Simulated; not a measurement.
# AlCr2: band structure with LDA

AlCr2:

```
CELL_PARAMETERS angstrom
-1.46539 1.46539 4.31284
1.46539 -1.46539 4.31284
1.46539 1.46539 -4.31284
ATOMIC_POSITIONS crystal
Cr 0.68451 0.68451 0.00000
Cr 0.31549 0.31549 0.00000
Al 0.00000 0.00000 0.00000
```

The cell is a database's computed one.

```yaml
Program: an electronic-structure code
Task: band structure
Functional: LDA
Potentials_or_basis: built-in PAW
Cutoff: "420 eV (not typed: the program's choice for these potentials)"
k_mesh: 13 × 13 × 13
Occupations: fermi-dirac, width 0.05 eV
Spin: collinear spin, ferromagnetic start
Starting_moments: "[3.0, 3.0, 0.0] μB"
Path: "[[\"G\", \"X\", \"Y\", \"S\", \"G\", \"Z\", \"S1\", \"N\", \"P\", \"Y1\", \"Z\"], [\"X\", \"P\"]]"
Points_for_each_segment_of_the_path: 14
```

```json
{"Pressure": "-8.3 GPa", "Largest force": "0.325 eV/Å", "Band gap on the k mesh": "none (metal or under the smearing width)", "Net moment": "0.00 μB per cell", "Absolute moment": "0.00 μB per cell"}
```

Forces in eV/Å, atoms in the order of the input:
```
Cr   0.000  0.000  0.325
Cr   0.000  0.000 -0.325
Al   0.000  0.000  0.000
```

Stress tensor (GPa, compression positive):
```
-8.10  0.00  0.00
 0.00 -8.10  0.00
 0.00  0.00 -8.61
```

Levels at the corners of the path, in eV from the Fermi level:
Spin up:
```
point  band 13  band 14  band 15  band 16  band 17  band 18
    Γ    -0.66    -0.03    -0.03     0.19     0.19     0.27
    X    -1.32    -0.67    -0.59    -0.42     1.20     1.59
    Y    -1.34    -0.86    -0.60    -0.49     1.19     1.65
    S    -1.97    -1.52    -1.46     0.77     1.48     1.78
    Γ    -0.66    -0.03    -0.03     0.19     0.19     0.27
    Z    -0.63    -0.35    -0.35     0.71     0.86     0.86
   S1    -1.97    -1.52    -1.46     0.77     1.48     1.78
    N    -1.54    -1.50    -0.98     0.78     1.31     1.66
    P    -1.24    -1.24    -0.32     1.01     1.01     1.20
   Y1    -1.34    -0.86    -0.60    -0.49     1.19     1.65
    Z    -0.63    -0.35    -0.35     0.71     0.86     0.86
    X    -1.32    -0.67    -0.59    -0.42     1.20     1.59
    P    -1.24    -1.24    -0.32     1.01     1.01     1.20
```
Spin down:
| point | band 11 | band 12 | band 13 | band 14 | band 15 | band 16 | band 17 | band 18 | band 19 | band 20 |
| --- | --- | --- | --- | --- | --- | --- | --- | --- | --- | --- |
| Γ | -3.36 | -2.24 | -0.66 | -0.03 | -0.03 | 0.19 | 0.19 | 0.27 | 2.27 | 2.47 |
| X | -3.14 | -2.47 | -1.32 | -0.67 | -0.59 | -0.42 | 1.20 | 1.59 | 1.61 | 2.54 |
| Y | -3.18 | -2.40 | -1.34 | -0.86 | -0.60 | -0.49 | 1.19 | 1.65 | 1.77 | 2.18 |
| S | -3.44 | -2.25 | -1.97 | -1.52 | -1.46 | 0.77 | 1.48 | 1.78 | 1.78 | 1.85 |
| Γ | -3.36 | -2.24 | -0.66 | -0.03 | -0.03 | 0.19 | 0.19 | 0.27 | 2.27 | 2.47 |
| Z | -3.56 | -2.61 | -0.63 | -0.35 | -0.35 | 0.71 | 0.86 | 0.86 | 1.18 | 2.41 |
| S1 | -3.44 | -2.25 | -1.97 | -1.52 | -1.46 | 0.77 | 1.48 | 1.78 | 1.78 | 1.85 |
| N | -3.25 | -2.68 | -1.54 | -1.50 | -0.98 | 0.78 | 1.31 | 1.66 | 1.91 | 2.14 |
| P | -2.84 | -2.84 | -1.24 | -1.24 | -0.32 | 1.01 | 1.01 | 1.20 | 1.59 | 1.61 |
| Y1 | -3.18 | -2.40 | -1.34 | -0.86 | -0.60 | -0.49 | 1.19 | 1.65 | 1.77 | 2.18 |
| Z | -3.56 | -2.61 | -0.63 | -0.35 | -0.35 | 0.71 | 0.86 | 0.86 | 1.18 | 2.41 |
| X | -3.14 | -2.47 | -1.32 | -0.67 | -0.59 | -0.42 | 1.20 | 1.59 | 1.61 | 2.54 |
| P | -2.84 | -2.84 | -1.24 | -1.24 | -0.32 | 1.01 | 1.01 | 1.20 | 1.59 | 1.61 |

Run time: 11 s on 2 threads of Intel(R) Xeon(R) Platinum 8488C (Sapphire Rapids) (shared host), peak memory 0.58 GiB.

Caveat: the starting moments collapsed, and a magnetic state may lie lower; the PAW data sets come from PBE, with cores solved anew for the run's functional, which leaves a small shift of forces and pressure; the starting moments weren't kept.
